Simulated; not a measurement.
Input of a run:

Contents of input.yaml:

```yaml
crystal:
  lattice:
    - [3.76, 0.0, 0.0]
    - [0.0, 3.76, 0.0]
    - [0.0, 0.0, 3.76]
  atoms:
    - { symbol: La, position: [0.5, 0.5, 0.5] }
    - { symbol: Ag, position: [0.0, 0.0, 0.0] }
kpoints:
  mp_grid: { grid: [7, 7, 7] }
scf:
  occupations: { method: fermi_dirac, width: 0.05 }
hamiltonian:
  xc: pbesol
  pseudopotentials: { kind: all_electron, lapw: { basis_error: 0.001 } }
output:
  forces: true
  stress: true
relax:
  f_tol: 0.005
  max_steps: 60
  cell: {}
```

Potentials or basis: all-electron LAPW, scalar-relativistic.

The run is started by

```sh
$ dft run input.yaml --threads 2 --pin off --max-ram 6144MiB --backend cpu --events-out ev --progress --plain --runs-dir out
```

Task: Estimate the relaxed cell.

Result: a = 3.752 Å, b = 3.752 Å, c = 3.752 Å, α = 90.00°, β = 90.00°, γ = 90.00°.

Task: Estimate the relaxed volume.

Result: 26.41 Å³/atom.

The path:
```
step  energy change (eV)  largest force (eV/Å)  volume (Å³)
   1              0.0000                0.0000        53.16
   2             -0.0004                0.0000        52.69
   3             -0.0004                0.0000        52.81
   4             -0.0004                0.0000        52.81
```

Spin-orbit coupling is left out, which matters for the levels of La.

The PBEsol cell relaxation behind this (2 atoms in its input) took 4.6 s of wall time on 2 threads of AMD EPYC 9R45 (Zen 5), with a peak memory of 0.35 GiB. The host was shared, and the program was a development build.
